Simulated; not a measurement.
# Band edges of MgTe (F-43m)

```
Mg Te
1.0
     0.00000    3.21941    3.21941
     3.21941    0.00000    3.21941
     3.21941    3.21941    0.00000
Mg Te
1 1
Direct
  0.00000 0.00000 0.00000
  0.25000 0.25000 0.25000
```

The conventional cell has a = 6.439 Å, b = 6.439 Å, c = 6.439 Å, α = 90.00°, β = 90.00°, γ = 90.00°. Around Mg (atom 1) lie 4 Te at 2.79 Å. Te (atom 2) has 4 Mg at 2.79 Å as nearest neighbours.

Level of theory, where no other is named: PBEsol, all-electron LAPW, scalar-relativistic. k mesh 6×6×6, fixed occupations, basis error target 1 meV/atom. The cell was relaxed by PAW under this functional. This phase needn't be the one found at ambient conditions.

Extrema are searched on a 10×10×10 mesh and refined by Newton steps; masses come from band slopes 0.005 Å⁻¹ away, 1/m* = (1/ħ²) d²E/dk², negative for holes (the finite step makes the lightest masses up to about 3 % heavy). k is in units of the reciprocal vectors.

Task: Where are the band edges, and is the gap direct?

Result: The valence maximum lies at Gamma (0.000, 0.000, 0.000) and the conduction minimum at Gamma (0.000, 0.000, 0.000), so the Kohn-Sham gap of 2.348 eV is direct. A further conduction extremum at X (0.000, -0.500, -0.500) lies 0.363 eV from the edge (3 equivalent points).

Task: What are the electron masses at the edge?

Result: The principal masses are 0.164, 0.164, 0.164 mₑ. One valley has a density-of-states mass (m₁m₂m₃)^(1/3) = 0.164; the direction-averaged conductivity mass 3/Σ(1/mᵢ) is 0.164 mₑ.

Task: Several bands lie at or near the hole edge, or its surface isn't an ellipsoid. What are the masses by direction?

Result: 

```tsv
direction	branch from the edge	its level at the point (eV from the edge)	m*/mₑ
100	1	0.000	-0.877
100	2	0.000	-0.877
100	3	0.000	-0.191
110	1	0.000	-8.4
110	2	0.000	-0.877
110	3	0.000	-0.16
111	1	0.000	-2.18
111	2	0.000	-2.18
111	3	0.000	-0.152
11-2	1	0.000	-2.38
11-2	2	0.000	-1.25
11-2	3	0.000	-0.159
```

Task: Along the Cartesian direction 001 the conduction slope is 0.2325 eV·Å one step out. What is it four steps out, and what does that say?

Result: 0.9236 eV·Å, 3.972 times the first; a parabola would give 4, so the band is nearly parabolic here.

Task: What electronic dielectric constant and refractive index follow from the same bands (independent particles)?

Result: ε∞ = (6.22, 6.22, 6.22), so n ≈ √ε∞ = 2.49 (mean over directions) well under the gap and the normal reflectivity is ((n − 1)/(n + 1))² = 0.183. With the conductivity mass, a hydrogenic donor screened by ε∞ alone would bind by 13.6 eV × m*/ε∞² = 58 meV; static screening by the ions makes it shallower. Local fields, left out here, lower ε∞ by several per cent.

Task: What gap does PAW give in the same cell?

Result: 2.347 eV, -1 meV from the LAPW value.

Task: Cells strained by ±0.5 % (all lengths, zz alone, equal engineering shears γ in yz, zx, xy; ions relaxed) give deformation potentials. How do the edge levels move, in eV per unit strain against the centre of the top valence set?

Result: 

```tsv
point	k	side	bands	level (eV)	d/dlnV	d/dε_zz	d/dγ	split/ε_zz	split/γ
Gamma	0.00 0.00 0.00	valence	3	0.000	0.00	0.00	0.00*	2.76	9.19
Gamma	0.00 0.00 0.00	conduction	1	2.348	-4.33	-4.33	0.00*	–	–
X	0.00 -0.50 -0.50	valence	2	-1.203	1.61	0.08	0.00*	0.65	8.36
X	0.00 -0.50 -0.50	conduction	1	2.711	1.45	0.61	0.00*	–	–
X	-0.50 -0.50 0.00	valence	2	-1.203	1.61	4.68	0.00*	0.00	8.36
X	-0.50 -0.50 0.00	conduction	1	2.711	1.45	3.14	0.00*	–	–
L	0.00 0.50 0.00	valence	2	-0.424	0.52	0.52	-1.67	5.14	5.04
L	0.00 0.50 0.00	conduction	1	3.175	-2.41	-2.41	-2.51	–	–
L	0.50 0.50 0.50	valence	2	-0.424	0.52	0.52	5.01	5.14	0.00
L	0.50 0.50 0.50	conduction	1	3.175	-2.41	-2.41	7.54	–	–
```

For the triplet at Γ the single level moves against the pair by 3bε_zz and by 3√3 d (γ/2), so b = -0.92 eV and d = -3.54 eV.

Sets with another level within 0.15 eV are left out, since it mixes in under strain; the reference set stays in any case. Entries marked * vanish by symmetry to first order; what they show is the residue of the finite step. These cells use a basis error target of 0.5 meV/atom.

Known limits: no spin-orbit coupling on heavy atoms; semilocal gaps are low, and what follows the gap (onsets, screening, light masses) shifts with it; without spin-orbit coupling, bands that meet at the valence top are not the light and heavy holes of experiment; the frozen-core PAW files of the compared runs were fitted under PBE, their cores solved anew for this functional.

Run times: 11 timed runs behind this (inputs of 2 atoms) took 6.2 to 60 s of wall time each (median 15 s), on one thread of Arm Neoverse V1. For example: PBEsol band structure, 60 s. Launch command: `dft run input.yaml --threads 1 --pin off --max-ram 3072MiB --backend cpu --events-out ev --progress --plain --runs-dir out`. The hosts were shared with other jobs. The program was a development build.
